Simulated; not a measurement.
# F: a single-point run

Wanted: a converged single-point run for F, and a check of what comes out. The structure is shown as the input types it.

Computed with an electronic-structure code (density functional or hybrid calculation with the settings of its input, plane waves (as first typed), unless a step's input says otherwise).

**1. The system as given**

The structure is monoclinic, space group C2/c (No. 15). The conventional cell has a = 4.922 Å, b = 3.261 Å, c = 6.483 Å, α = 90.00°, β = 90.21°, γ = 90.00°. F (site symmetry 1) has 1 F at 1.40 Å in its first shell of neighbours.

As a file:

```
CELL_PARAMETERS angstrom
2.45907 -1.63052 0.10276
2.45907 1.63052 0.10276
-0.29484 0.00000 6.47662
ATOMIC_POSITIONS crystal
F 0.59628 0.90355 0.59659
F 0.09645 0.40372 0.90341
F 0.40372 0.09645 0.40341
F 0.90355 0.59628 0.09659
```

**2. The run**

Input file input.yaml:

```yaml
crystal:
  lattice:
    - [2.4590748851, -1.6305201812, 0.1027625999]
    - [2.4590748851, 1.6305201812, 0.1027625999]
    - [-0.294842703, 0.0, 6.4766206477]
  atoms:
    - { symbol: F, position: [0.5962766288, 0.9035470413, 0.5965946178] }
    - { symbol: F, position: [0.0964529587, 0.4037233712, 0.9034053822] }
    - { symbol: F, position: [0.4037233712, 0.0964529587, 0.4034053822] }
    - { symbol: F, position: [0.9035470413, 0.5962766288, 0.0965946178] }
kpoints:
  mp_grid: { grid: [6, 6, 4] }
hamiltonian:
  xc: pbe
scf:
  occupations: { method: fixed }
  n_extra_bands: 5
  max_iter: 74
output:
  forces: true
  stress: true
  eigenvalues: true
basis:
  ecutwfc: 80
```

Started as:

```sh
$ dft run input.yaml --threads 4 --pin off --max-ram 4608MiB --backend cpu --events-out ev --progress --plain --runs-dir out
```

Q: Will this input give a usable result? If not, why, and what should change?

This run ends as converged, with warnings (cutoff below recommended, metallic iterate). It gives a pressure of 79 GPa and a largest force of 16.9 eV/Å, which is large; a structure far from rest gives such values too, whatever the setting.

In the input, basis.ecutwfc is 80. The cutoff lies far under what these potentials need. The potentials' recommended cutoff is 420 eV.

To check: delete basis.ecutwfc (the default then holds).

Of two timed runs behind this (inputs of 4 atoms), the shorter took 0.41 s of wall time and the longer 1.3 s, on 4 threads of Arm Neoverse N1. Of these: PBE single point, 1.3 s. The hosts were shared, and the program was a development build.
